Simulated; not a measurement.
**MgPH16NO10 (Struvite): further runs on the relaxed cell**

An exercise on one series of results from a longer session: the logs are not shown, and one member is left open.

Computed with an electronic-structure code (DFT PBE+D3(BJ), scalar-relativistic, plane waves, PAW, unless a step's input says otherwise).

### Starting point

Symmetry: Pmn2_1, No. 31, orthorhombic system. The conventional cell has a = 6.962 Å, b = 6.068 Å, c = 11.234 Å, α = 90.00°, β = 90.00°, γ = 90.00°. Mg (site symmetry m) has 6 O at 2.06 to 2.15 Å as nearest neighbours. Around H (site symmetry m) lie 1 N at 1.05 Å. H (site symmetry m) has 1 N at 1.03 Å as nearest neighbours. Around H (site symmetry 1) lie 1 N at 1.04 Å. Around H (site symmetry m) lie 1 O at 1.00 Å. H (site symmetry m) is surrounded by 1 O at 0.99 Å. H (site symmetry 1) is surrounded by 1 O at 1.01 Å. Only part of the 20 independent sites is listed.

As a file:

```xyz
58
Lattice="6.9622 0.0000 0.0000 0.0000 6.0682 0.0000 0.0000 0.0000 11.2340" Properties=species:S:1:pos:R:3 pbc="T T T"
Mg    0.0000    3.8764    7.0696
Mg    3.4811    2.1917    1.4526
H     0.0000    4.5908    2.4659
H     3.4811    1.4774    8.0828
H     0.0000    3.8218    4.0202
H     3.4811    2.2464    9.6372
H     6.1251    3.1018    2.7747
H     4.3182    2.9663    8.3917
H     0.8371    3.1018    2.7747
H     2.6440    2.9663    8.3917
H     0.0000    1.7093    8.9596
H     3.4811    4.3588    3.3426
H     0.0000    1.1400    7.4685
H     3.4811    4.9282    1.8515
H     6.1484    6.2033    5.7403
H     4.2949   -0.1351    0.1233
H     0.8138    6.2033    5.7403
H     2.6673   -0.1351    0.1233
H     5.5381    4.8560    9.2353
H     4.9052    1.2122    3.6183
H     1.4241    4.8560    9.2353
H     2.0570    1.2122    3.6183
H     4.7215    5.1358    7.8714
H     5.7218    0.9324    2.2544
H     2.2407    5.1358    7.8714
H     1.2404    0.9324    2.2544
H     5.2319    2.3347    5.5775
H     5.2114    3.7335   -0.0395
H     1.7303    2.3347    5.5775
H     1.7508    3.7335   -0.0395
H     4.7447    3.8447    5.4465
H     5.6986    2.2235   11.0635
H     2.2175    3.8447    5.4465
H     1.2636    2.2235   11.0635
P     0.0000   -0.0666    0.0175
P     3.4811    6.1348    5.6345
N     0.0000    3.6809    2.9975
N     3.4811    2.3873    8.6145
O     0.0000    0.0342    1.5732
O     3.4811    6.0340    7.1902
O     0.0000    1.3593   10.6208
O     3.4811    4.7089    5.0038
O     5.6794    5.2554   10.7790
O     4.7639    0.8128    5.1620
O     1.2828    5.2554   10.7790
O     2.1983    0.8128    5.1620
O     0.0000    1.9760    7.9961
O     3.4811    4.0921    2.3791
O     0.0000    5.8568    6.2214
O     3.4811    0.2114    0.6044
O     5.3938    4.5186    8.2937
O     5.0495    1.5496    2.6767
O     1.5684    4.5186    8.2937
O     1.9127    1.5496    2.6767
O     5.5401    3.2781    5.6981
O     4.9032    2.7900    0.0811
O     1.4221    3.2781    5.6981
O     2.0590    2.7900    0.0811
```

This cell was relaxed beforehand with the same method: volume 8.18 Å³/atom, gap on the mesh 5.00 eV.

The first run:

input.yaml

```yaml
crystal:
  lattice:
    - [6.9621995605, 0.0, 0.0]
    - [0.0, 6.0681783377, 0.0]
    - [0.0, 0.0, 11.2339846493]
  atoms:
    - { symbol: Mg, position: [0.0, 0.6388128482, 0.6293067557] }
    - { symbol: Mg, position: [0.5, 0.3611871518, 0.1293067557] }
    - { symbol: H, position: [0.0, 0.7565374164, 0.2194994792] }
    - { symbol: H, position: [0.5, 0.2434625836, 0.7194994792] }
    - { symbol: H, position: [0.0, 0.6298129583, 0.3578619294] }
    - { symbol: H, position: [0.5, 0.3701870417, 0.8578619294] }
    - { symbol: H, position: [0.879770304, 0.5111655912, 0.2469908414] }
    - { symbol: H, position: [0.620229696, 0.4888344088, 0.7469908414] }
    - { symbol: H, position: [0.120229696, 0.5111655912, 0.2469908414] }
    - { symbol: H, position: [0.379770304, 0.4888344088, 0.7469908414] }
    - { symbol: H, position: [0.0, 0.2816890725, 0.797541867] }
    - { symbol: H, position: [0.5, 0.7183109275, 0.297541867] }
    - { symbol: H, position: [0.0, 0.1878600545, 0.6648107896] }
    - { symbol: H, position: [0.5, 0.8121399455, 0.1648107896] }
    - { symbol: H, position: [0.8831131732, 1.0222599672, 0.5109767952] }
    - { symbol: H, position: [0.6168868268, -0.0222599672, 0.0109767952] }
    - { symbol: H, position: [0.1168868268, 1.0222599672, 0.5109767952] }
    - { symbol: H, position: [0.3831131732, -0.0222599672, 0.0109767952] }
    - { symbol: H, position: [0.7954524448, 0.8002415039, 0.8220883195] }
    - { symbol: H, position: [0.7045475552, 0.1997584961, 0.3220883195] }
    - { symbol: H, position: [0.2045475552, 0.8002415039, 0.8220883195] }
    - { symbol: H, position: [0.2954524448, 0.1997584961, 0.3220883195] }
    - { symbol: H, position: [0.6781562768, 0.8463537994, 0.7006736125] }
    - { symbol: H, position: [0.8218437232, 0.1536462006, 0.2006736125] }
    - { symbol: H, position: [0.3218437232, 0.8463537994, 0.7006736125] }
    - { symbol: H, position: [0.1781562768, 0.1536462006, 0.2006736125] }
    - { symbol: H, position: [0.7514702539, 0.3847440398, 0.4964878066] }
    - { symbol: H, position: [0.7485297461, 0.6152559602, -0.0035121934] }
    - { symbol: H, position: [0.2485297461, 0.3847440398, 0.4964878066] }
    - { symbol: H, position: [0.2514702539, 0.6152559602, -0.0035121934] }
    - { symbol: H, position: [0.6814945567, 0.6335778021, 0.4848221846] }
    - { symbol: H, position: [0.8185054433, 0.3664221979, 0.9848221846] }
    - { symbol: H, position: [0.3185054433, 0.6335778021, 0.4848221846] }
    - { symbol: H, position: [0.1814945567, 0.3664221979, 0.9848221846] }
    - { symbol: P, position: [0.0, -0.0109801258, 0.0015558062] }
    - { symbol: P, position: [0.5, 1.0109801258, 0.5015558062] }
    - { symbol: "N", position: [0.0, 0.6065868831, 0.2668284937] }
    - { symbol: "N", position: [0.5, 0.3934131169, 0.7668284937] }
    - { symbol: O, position: [0.0, 0.0056301524, 0.1400409857] }
    - { symbol: O, position: [0.5, 0.9943698476, 0.6400409857] }
    - { symbol: O, position: [0.0, 0.2240028289, 0.9454148278] }
    - { symbol: O, position: [0.5, 0.7759971711, 0.4454148278] }
    - { symbol: O, position: [0.8157479561, 0.8660531695, 0.9595022784] }
    - { symbol: O, position: [0.6842520439, 0.1339468305, 0.4595022784] }
    - { symbol: O, position: [0.1842520439, 0.8660531695, 0.9595022784] }
    - { symbol: O, position: [0.3157479561, 0.1339468305, 0.4595022784] }
    - { symbol: O, position: [0.0, 0.3256397272, 0.7117810307] }
    - { symbol: O, position: [0.5, 0.6743602728, 0.2117810307] }
    - { symbol: O, position: [0.0, 0.9651609105, 0.5538013493] }
    - { symbol: O, position: [0.5, 0.0348390895, 0.0538013493] }
    - { symbol: O, position: [0.7747330297, 0.7446341312, 0.7382702727] }
    - { symbol: O, position: [0.7252669703, 0.2553658688, 0.2382702727] }
    - { symbol: O, position: [0.2252669703, 0.7446341312, 0.7382702727] }
    - { symbol: O, position: [0.2747330297, 0.2553658688, 0.2382702727] }
    - { symbol: O, position: [0.795745273, 0.5402179301, 0.507216232] }
    - { symbol: O, position: [0.704254727, 0.4597820699, 0.007216232] }
    - { symbol: O, position: [0.204254727, 0.5402179301, 0.507216232] }
    - { symbol: O, position: [0.295745273, 0.4597820699, 0.007216232] }
basis:
  ecutwfc: 420
kpoints:
  mp_grid: { grid: [4, 4, 2] }
hamiltonian:
  xc: pbesol
scf:
  occupations: { method: gaussian, width: 0.02 }
output:
  forces: true
  stress: true
  eigenvalues: true
relax:
  adjacent_minimum: "off"
  f_tol: 0.005
  max_steps: 50
  cell: { stress_tol: 0.05 }
```

Launch:

```sh
> dft run input.yaml --threads 8 --pin off --max-ram 22528MiB --backend cpu --events-out ev --progress --plain --runs-dir out
```

Among the steps run: Relaxing with PBEsol; Relaxing with PBE; The cell under LDA; The cell under r2SCAN.

One of the session's tables, all rows but one given; the rest of the session is left out.

It belongs to the step «Relaxed cells side by side». 

```
functional  a (Å)  b (Å)   c (Å)  volume (Å³/atom)  gap on the mesh (eV)
PBE+D3(BJ)  6.962  6.068  11.234              8.18                  5.00
    PBEsol  6.940  6.028  11.200              8.08                  5.07
       PBE  7.032  6.113  11.358              8.42                  4.81
       LDA      ?      ?       ?                 ?                     ?
    r2SCAN  6.941  6.066  11.188              8.12                  5.42
```

Q: Estimate the row for LDA from the others.

As computed: a (Å): 6.843; b (Å): 5.940; c (Å): 11.025; volume (Å³/atom): 7.73; gap on the mesh (eV): 5.15. In the column «a (Å)» it is the lowest.

Wall times with 58 atoms in the input, where recorded: PBE+D3(BJ) cell relaxation, 87 s; LDA cell relaxation, 2 min; PBE cell relaxation, 2 min; PBEsol cell relaxation, 2.1 min; r2SCAN cell relaxation, 2.5 min. They ran on 8 threads of Intel Xeon 6975P-C (Granite Rapids). This isn't a like-for-like benchmark. The hosts were shared with other jobs. The program was a development build.
